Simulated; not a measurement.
# NaTiO2: equation of state with PBEsol

Crystal: NaTiO2.

```
Ti Na O
1.0
     1.50659    0.86983    5.39905
    -1.50659    0.86983    5.39905
     0.00000   -1.73966    5.39905
Ti Na O
1 1 2
Direct
  0.50000 0.50000 0.50000
  0.00000 0.00000 0.00000
  0.23620 0.23620 0.23620
  0.76380 0.76380 0.76380
```

The cell comes from a database or a generator and needn't be the stable form of this composition.

```yaml
Program: an electronic-structure code
Task: equation of state
Functional: PBEsol
Potentials_or_basis: built-in PAW
Cutoff: 420 eV
Density_cutoff: 1680 eV
k_mesh: 10 × 10 × 10
Occupations: fermi-dirac, width 0.05 eV
Spin: no spin polarisation
```

```json
{"Equilibrium volume": "10.36 Å³/atom", "Bulk modulus at fixed shape and positions": "170 GPa", "Pressure derivative of the bulk modulus": "4.4"}
```

Energy against volume, from the lowest point:
```csv
volume (Å³/atom),energy (meV/atom)
9.976,8.08
10.188,1.50
10.401,0.00
10.613,3.00
10.825,10.11
11.038,20.86
11.250,34.86
```

All runs of the series together: 20 s on 2 threads of Arm Neoverse V1, with other jobs on the host.

Caveat: the cell was scaled at fixed shape and fractional positions, which overstates the stiffness of a crystal with free parameters, most of all of layers and chains.
